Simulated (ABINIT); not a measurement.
CuPd:

```
Pd Cu
1.0
     1.51733   -2.19697    0.00000
     1.51733    2.19697    0.00000
     0.00000    0.00000    4.18800
Pd Cu
1 1
Direct
  0.50000 0.50000 0.50000
  0.00000 0.00000 0.00000
```

The cell comes from a database or a generator and needn't be the stable form of this composition.

* Program: ABINIT 10.8.3 (patched build)
* Task: relaxation of cell and atoms
* Functional: LDA
* Potentials or basis: JTH PAW LDA v2.0
* Cutoff: 707 eV
* k mesh: 8 × 8 × 5
* Occupations: fermi-dirac, width 0.05 eV
* Spin: no spin polarisation

At the start: pressure -13.8 GPa; volume 13.96 Å³/atom.

Problem. Where does the relaxation end?

Solution. Over 13 steps the energy falls by 59.2 meV/atom and the volume is 12.82 Å³/atom (-8.1 %); space group Cmmm (No. 65, to 0.05 Å).

Step by step:
```
step  energy change (eV)  largest force (eV/Å)  pressure (GPa)  volume (Å³)
   1              0.0000                0.0000          -13.80        27.92
   2             -0.0797                0.0000           -7.82        26.76
   3             -0.1080                0.0000            1.58        25.42
   4             -0.1090                0.0000           -0.11        25.63
   5             -0.1091                0.0000           -0.04        25.62
   6             -0.1116                0.0000            2.20        25.35
   7             -0.1094                0.0000            4.88        25.08
   8             -0.1148                0.0000            1.99        25.39
   9             -0.1171                0.0000            1.38        25.47
  10             -0.1175                0.0000            0.18        25.64
  11             -0.1185                0.0000           -0.01        25.65
  12             -0.1185                0.0000            0.00        25.65
  13             -0.1185                0.0000            0.00        25.65
```

Final structure:
```cif
data_structure
_symmetry_space_group_name_H-M 'P 1'
_symmetry_Int_Tables_number 1
_cell_length_a 2.6000
_cell_length_b 2.6000
_cell_length_c 4.2174
_cell_angle_alpha 90.000
_cell_angle_beta 90.000
_cell_angle_gamma 115.885
_cell_volume 25.65
loop_
_atom_site_label
_atom_site_type_symbol
_atom_site_fract_x
_atom_site_fract_y
_atom_site_fract_z
_atom_site_occupancy
Pd1 Pd 0.50000 0.50000 0.50000 1
Cu1 Cu 0.00000 0.00000 0.00000 1
```

Caveat: the atomic spheres overlap.

Time and hardware: the LDA cell relaxation behind this (2 atoms in its input) took 23 min of wall time on one thread of Arm Neoverse V1. The command was `abinit run.abi > log 2>&1`. The host was shared with other jobs, which can slow a run.
